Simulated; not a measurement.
**HfPt, one cell by several methods**

```yaml
crystal:
  lattice:
    - [3.23000, -0.01615, -0.01615]
    - [-0.01615, 3.23000, -0.01615]
    - [-0.01615, -0.01615, 3.23000]
  atoms:
    - { symbol: Hf, position: [0.00000, 0.00000, 0.00000] }
    - { symbol: Pt, position: [0.50000, 0.50000, 0.50000] }
```

Atom numbers follow the list: Hf1, Pt2.

Conventional cell: a = 4.591 Å, b = 4.591 Å, c = 5.539 Å, α = 90.00°, β = 90.00°, γ = 120.00°. Around Hf (atom 1) lie 8 Pt at 2.77 to 2.81 Å. Around Pt (atom 2) lie 8 Hf at 2.77 to 2.81 Å.

The cell comes from COD entry 1522741, which wasn't checked; take it as a given geometry. The listed cell was then made from it by scaling, straining or moving an atom.

No spin–orbit coupling, which matters for the heavy atoms here.

Methods: DFT, PBEsol, PAW with the program's default frozen-core files, scalar-relativistic; DFT, PBEsol, all-electron PAW with datasets made for the crystal, scalar-relativistic; DFT, PBEsol, all-electron LAPW, scalar-relativistic.

For PAW: a Γ-centred 11×11×11 k mesh, Fermi–Dirac smearing of 0.03 eV, cutoff 420 eV, no spin polarisation; the PAW files were made with PBE, and the program remakes their frozen cores for this functional. The crystal-made all-electron datasets (AE datasets) take a cutoff of 400 eV at this cell. LAPW targets a basis error of 1 meV/atom. The runs share mesh, smearing and spin set-up. Plane-wave (PAW) pressures include the program's estimate of the Pulay term.

Stress and pressure are positive in compression.

The change that made this cell: equal xy, yz and zx engineering shear strains of -1 %.

No spin–orbit coupling: at heavy atoms the gradients can be off by tens of per cent for that reason.

In a metal, gradients converge slowly with the k mesh: the values move by tens of per cent from one mesh to another, at times in sign, so only the comparison on one mesh counts.

```
                             quantity    PAW  AE datasets   LAPW
                       pressure (GPa)  13.14        13.16  13.16
                      stress yz (GPa)   0.60         0.60   0.60
                      stress xz (GPa)   0.60         0.60   0.60
                      stress xy (GPa)   0.60         0.60   0.60
field gradient Vzz at Pt2 (10²¹ V/m²)   2.37         2.42      –
```

PAW's pressure differs from the LAPW value by -0.02 GPa.

Timing: 3 timed runs behind this (inputs of 2 atoms) needed 9.6 to 63 s of wall time each, on one thread of Intel Xeon Platinum 8488C (Sapphire Rapids). Launch command: `dft run input.yaml --threads 1 --pin off --max-ram 3072MiB --backend cpu --events-out ev --progress --plain --runs-dir out`. The hosts were shared, and the program was a development build.
